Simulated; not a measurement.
A relaxation computed with an electronic-structure code, from input to last step.

```yaml
crystal:
  lattice:
    - [-1.6749232544, 1.6749232544, 5.7401081759]
    - [1.6749232544, -1.6749232544, 5.7401081759]
    - [1.6749232544, 1.6749232544, -5.7401081759]
  atoms:
    - { symbol: Nb, position: [0.7498808, 0.7498808, 0.0] }
    - { symbol: Nb, position: [0.4998808, 0.9998808, 0.5] }
    - { symbol: P, position: [0.33274777, 0.33274777, 0.0] }
    - { symbol: P, position: [0.08274778, 0.58274778, 0.5] }
basis:
  ecutwfc: 500
kpoints:
  mp_grid: { grid: [18, 18, 18] }
hamiltonian:
  xc: r2scan
scf:
  occupations: { method: gaussian, width: 0.1 }
output:
  forces: true
  stress: true
  eigenvalues: true
relax:
  adjacent_minimum: "off"
  f_tol: 0.005
  max_steps: 80
  cell: { stress_tol: 0.05 }
```

```bash
dft run input.yaml --threads 1 --pin off --max-ram 2560MiB --backend cpu --events-out ev --progress --plain --runs-dir out
```

The calculation used DFT r2SCAN, scalar-relativistic, plane waves, PAW.

Of 6 frames 5 are shown, positions in Å and forces in eV/Å; the SCF threshold varies from step to step. Steps run on the plane waves of an earlier cell, with a Pulay correction in the pressure. The basis is chosen afresh for the last frame, the zero of the energies, and at times for earlier ones too; energy and pressure step there, also at an unchanged geometry.

```xyz
4
Lattice="-1.6749 1.6749 5.7401 1.6749 -1.6749 5.7401 1.6749 1.6749 -5.7401" Properties=species:S:1:pos:R:3:forces:R:3 pbc="T T T" step=1 free_energy_over_end_meV_per_atom=0.74 pressure_GPa=-1.68
Nb    0.0000    0.0000    8.6088    0.0000    0.0000   -0.0044
Nb    1.6749    0.0000    5.7387    0.0000    0.0000   -0.0044
P     0.0000    0.0000    3.8200    0.0000    0.0000    0.0044
P     1.6749    0.0000    0.9500    0.0000    0.0000    0.0044
4
Lattice="-1.6669 1.6669 5.7110 1.6669 -1.6669 5.7110 1.6669 1.6669 -5.7110" Properties=species:S:1:pos:R:3:forces:R:3 pbc="T T T" step=2 free_energy_over_end_meV_per_atom=0.26 pressure_GPa=1.19
Nb    0.0000    0.0000    8.5652    0.0000    0.0000    0.0015
Nb    1.6669    0.0000    5.7097    0.0000    0.0000    0.0015
P     0.0000    0.0000    3.8006    0.0000    0.0000   -0.0015
P     1.6669    0.0000    0.9451    0.0000    0.0000   -0.0015
4
Lattice="-1.6698 1.6698 5.7263 1.6698 -1.6698 5.7263 1.6698 1.6698 -5.7263" Properties=species:S:1:pos:R:3:forces:R:3 pbc="T T T" step=3 free_energy_over_end_meV_per_atom=-0.05 pressure_GPa=-0.02
Nb    0.0000    0.0000    8.5877    0.0000    0.0000    0.0026
Nb    1.6698    0.0000    5.7246    0.0000    0.0000    0.0026
P     0.0000    0.0000    3.8111    0.0000    0.0000   -0.0026
P     1.6698    0.0000    0.9480    0.0000    0.0000   -0.0026
4
Lattice="-1.6700 1.6700 5.7240 1.6700 -1.6700 5.7240 1.6700 1.6700 -5.7240" Properties=species:S:1:pos:R:3:forces:R:3 pbc="T T T" step=4 free_energy_over_end_meV_per_atom=-0.05 pressure_GPa=0.00
Nb    0.0000    0.0000    8.5848    0.0000    0.0000   -0.0052
Nb    1.6700    0.0000    5.7228    0.0000    0.0000   -0.0052
P     0.0000    0.0000    3.8092    0.0000    0.0000    0.0052
P     1.6700    0.0000    0.9472    0.0000    0.0000    0.0052
4
Lattice="-1.6700 1.6700 5.7245 1.6700 -1.6700 5.7245 1.6700 1.6700 -5.7245" Properties=species:S:1:pos:R:3:forces:R:3 pbc="T T T" step=6 free_energy_over_end_meV_per_atom=0.00 pressure_GPa=0.00
Nb    0.0000    0.0000    8.5852    0.0000    0.0000   -0.0001
Nb    1.6700    0.0000    5.7230    0.0000    0.0000   -0.0001
P     0.0000    0.0000    3.8097    0.0000    0.0000    0.0001
P     1.6700    0.0000    0.9475    0.0000    0.0000    0.0001
```

It took 19 min on 1 thread of AMD EPYC 7R43 64-Core Processor (Zen 3), with other jobs on the host, peak memory 1.1 GiB.